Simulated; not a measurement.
SiS2 (started from an entry of an open crystallographic database) was relaxed with 4 functionals, cell and atoms free, the symmetry of the start kept (meshes: PBE 6×6×6, r2SCAN 6×6×6, PBEsol 6×6×6, LDA 6×6×6). No spin polarisation and no zero-point or thermal motion.

The LDA result:
```cif
data_structure
_symmetry_space_group_name_H-M 'I-42d'
_symmetry_Int_Tables_number 122
_cell_length_a 5.3713
_cell_length_b 5.3713
_cell_length_c 8.6180
_cell_angle_alpha 90.000
_cell_angle_beta 90.000
_cell_angle_gamma 90.000
_cell_volume 248.63
loop_
_atom_site_label
_atom_site_type_symbol
_atom_site_symmetry_multiplicity
_atom_site_Wyckoff_symbol
_atom_site_fract_x
_atom_site_fract_y
_atom_site_fract_z
_atom_site_occupancy
Si1 Si 4 a 0.00000 0.00000 0.00000 1
S1 S 8 d 0.23308 0.25000 0.12500 1
```

It is tetragonal, I-42d (No. 122); conventional cell a = 5.371 Å, c = 8.618 Å, 20.72 Å³ an atom. Si is surrounded by 4 S at 2.13 Å; S is surrounded by 2 Si at 2.13 Å.

Question: Order the functionals by the relaxed volume, smallest first.
A. PBE
B. r2SCAN
C. PBEsol
D. LDA

Answer: D (20.72 Å³/atom), C (21.72 Å³/atom), B (22.36 Å³/atom), A (23.18 Å³/atom).

Question: How does the cell change with PBEsol?

Answer: a = 5.506 Å, c = 8.598 Å; the volume differs by +4.8 % from LDA's. Si is surrounded by 4 S at 2.14 Å; S is surrounded by 2 Si at 2.14 Å.

Question: How does the cell change with PBE?

Answer: a = 5.645 Å, c = 8.728 Å; the volume differs by +11.9 % from LDA's. Around Si lie 4 S at 2.15 Å; around S lie 2 Si at 2.15 Å.

Question: Held at the r2SCAN cell, what mean stress do LDA and PBE find, and does its sign point to their own minimum?

Answer: Yes. LDA -1.85 GPa, and its relaxed volume is -7.4 % from r2SCAN's; PBE +1.94 GPa, and its relaxed volume is +3.6 % from r2SCAN's. Compression counts positive, so a positive stress asks for a larger cell.

Wall-clock times with 6 atoms in the input: LDA single point, 5.6 s; PBE band structure, 9.7 s; PBE relaxation, 22 s; PBEsol relaxation, 23 s; LDA relaxation, 34 s; r2SCAN relaxation, 41 s. They ran on 2 threads of AMD EPYC 7R13 (Zen 3). Launch command: `dft run input.yaml --threads 2 --pin off --max-ram 29491MiB --backend cpu --events-out ev --progress --plain --runs-dir out`. Each time covers all that its run computed. The hosts were shared with other jobs. The program was a development build.
